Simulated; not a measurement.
The system is InTe.

```
CELL_PARAMETERS angstrom
3.88236 0.00000 0.00000
0.00000 3.88236 0.00000
0.00000 0.00000 3.88236
ATOMIC_POSITIONS crystal
Te 0.50000 0.50000 0.50000
In 0.00000 0.00000 0.00000
```

The cell comes from a database or a generator and needn't be the stable form of this composition.

Base run:

```yaml
Program: an electronic-structure code
Functional: PBE
Potentials_or_basis: all-electron LAPW, scalar-relativistic
Cutoff: 157 eV (chosen from the basis error)
Basis_error_allowed: 0.001 eV/atom
k_mesh: 7 × 7 × 7
Occupations: gaussian, width 0.05 eV
Spin: no spin polarisation
```

Its results: band gap on the k mesh none (metal or under the smearing width); pressure 0.1 GPa.

**Question.** The run is repeated on the same cell with these changes: functional from PBE to LDA; occupations from gaussian, width 0.05 eV to gaussian, width 0.02 eV. What comes out?

**Answer.** Band gap on the k mesh none (metal or under the smearing width); pressure -3.9 GPa.

Wall-clock times with 2 atoms in the input: LDA single point, 5.4 s; PBE single point, 5.5 s. They ran on one thread of Intel Xeon at 2.7 GHz. This isn't a like-for-like benchmark. The hosts were shared with other jobs. The program was a development build.
